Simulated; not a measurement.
## Computed properties of SrPd

```
Sr Pd
1.0
     2.12616   -5.66968    0.00000
     2.12616    5.66968    0.00000
     0.00000    0.00000    4.52184
Sr Pd
2 2
Direct
  0.86069 0.13931 0.75000
  0.13931 0.86069 0.25000
  0.57059 0.42941 0.75000
  0.42941 0.57059 0.25000
```

Atom numbers follow the list: Sr1, Sr2, Pd3, Pd4.

The cell is the one relaxed in the Materials Project (mp-999143), not relaxed further here; entries there can be hypothetical.

Spin polarisation is left out, and whether a magnetic state lies lower isn't shown here.

Methods: DFT, r2SCAN, all-electron LAPW, scalar-relativistic; DFT, r2SCAN, PAW with the program's default frozen-core files, scalar-relativistic.

For LAPW: a Γ-centred 9×9×8 k mesh, Fermi–Dirac smearing of 0.08 eV, basis error target 1 meV/atom, no spin polarisation. PAW takes a cutoff of 500 eV at this cell (files made with PBE, cores remade for this functional). The runs share mesh, smearing and spin set-up. Values come from LAPW unless marked.

| Property | Result |
| --- | --- |
| Density of states at the Fermi level (0.2 eV bin) | 0.32 states/eV per cell |
| Stress xx, yy, zz (compression positive) | -0.18, -0.20, -0.14 GPa |
| Löwdin charges (with 1.99 e of the cell spilling out of the atomic basis, so their sizes and signs hang on that basis) | Sr1 0.76, Pd3 0.23 e |
| Pressure at this cell | -0.17 GPa |
| Bader charges (from the PAW run) | Sr1 +1.30, Pd3 -1.30 e |
| Volume per atom | 27.25 Å³ |

Question: Predict this quantity. Largest force.

Answer: 0.029 eV/Å on Sr1.

Question: Give the computed value. Band gap.

Answer: None at this level of theory (metallic, semimetallic, or a small gap that the functional closes).

Run times: of two timed runs behind this (inputs of 4 atoms), the shorter took 1.7 min of wall time and the longer 5.9 min, on one thread (processor not recorded). The program was a development build.
